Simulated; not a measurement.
## What moves the pressure of TiRh?

```
CELL_PARAMETERS angstrom
2.98800 0.00000 0.00000
0.00000 2.98800 0.00000
0.00000 0.00000 3.35000
ATOMIC_POSITIONS crystal
Ti 0.50000 0.50000 0.50000
Rh 0.00000 0.00000 0.00000
```

Atom numbers follow the list: Ti1, Rh2.

The cell is COD entry 1523124, as deposited and not checked against the literature; nothing was relaxed.

Spin polarisation is left out, and whether a magnetic state lies lower isn't shown here.

Method: DFT, PBE, all-electron LAPW, scalar-relativistic.

Numerical set-up: a Γ-centred 11×11×10 k mesh, Fermi–Dirac smearing of 0.05 eV, basis error target 1 meV/atom, no spin polarisation.

In this reference run the pressure is 0.5 GPa (positive in compression). Each change below is made alone, on the same k mesh, with fractional coordinates held unless an atom is moved; x, y and z are the Cartesian axes.

**Question.** One change shifts the pressure by +4.5 GPa. Which?
A. functional pbesol
B. functional lda
C. volume scaled by 1.03
D. no relativity
E. z strained by -2 % at fixed volume
F. functional r2scan

**Answer.** D. The others give: functional r2scan, -3.6 GPa; z strained by -2 % at fixed volume, +0.2 GPa; functional pbesol, -7.3 GPa; functional lda, -12.4 GPa; volume scaled by 1.03, -5.3 GPa.

Run times: 7 timed runs behind this (inputs of 2 atoms) took 24 to 38 s of wall time each (median 32 s), on one thread of Arm Neoverse V1 (where recorded). Launch command of the longest: `dft run input.yaml --threads 1 --pin off --max-ram 2048MiB --backend cpu --events-out ev --progress --plain --runs-dir out`. Some hosts were shared, and the program was a development build.
